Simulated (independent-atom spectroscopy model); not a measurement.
Simulated survey. Each area is atoms × Dirac-Hartree-Slater cross section × dipole angular factor (unpolarised light) × TPP-2M mean free path, with flat transmission and tabulated elemental binding energies, so there are no chemical shifts. The TPP-2M gap parameter is set to 0, which shortens the paths if the solid is an insulator. At this photon energy non-dipole terms are ignored and TPP-2M is extrapolated. Listed are full shells bound by more than 14 eV, with kinetic energy above 150 eV and area above 1 % of the strongest (a doublet is listed only if both partners pass the cuts on binding and kinetic energy, and then whole if its stronger partner passes 1 %); Auger lines and the 2s levels of N, O and F are left out, and shallow levels are bands in real solids. Conditions: photon energy 2984.3 eV, 54.7° between source and analyser; density 4.768 g/cm³.

Task: Which composition gives this spectrum?

| binding energy (eV) | relative intensity |
| --- | --- |
| 37.2 | 12.9 |
| 63.9 | 25.3 |
| 66.3 | 11.8 |
| 109.8 | 9.2 |
| 405.2 | 58.1 |
| 411.9 | 40.7 |
| 512.1 | 64.1 |
| 519.8 | 33.4 |
| 532.0 | 100.0 |
| 618.4 | 84.0 |
| 626.7 | 70.5 |
| 652.6 | 44.0 |
| 772.0 | 36.5 |

In this model the signal per atom, relative to the largest, is 0.420 for the peak at 626.7, 1.00 for the peak at 618.4, 0.198 for the peak at 532.0.

A. V₂CdO₆
B. V₂Cd₂O₇
C. V₂CdO₄
D. VCdO₃

Result: A. Assignments: 37.2 V 3p, 63.9 Cd 4p, 66.3 V 3s, 109.8 Cd 4s, 405.2 Cd 3d5/2, 411.9 Cd 3d3/2, 512.1 V 2p3/2, 519.8 V 2p1/2, 532.0 O 1s, 618.4 Cd 3p3/2, 626.7 V 2s, 652.6 Cd 3p1/2, 772.0 Cd 3s. Intensity over signal per atom gives V 70.5/0.420 ≈ 170, Cd 84.0/1.00 ≈ 84, O 100.0/0.198 ≈ 500, in the ratio 2 : 1 : 6.
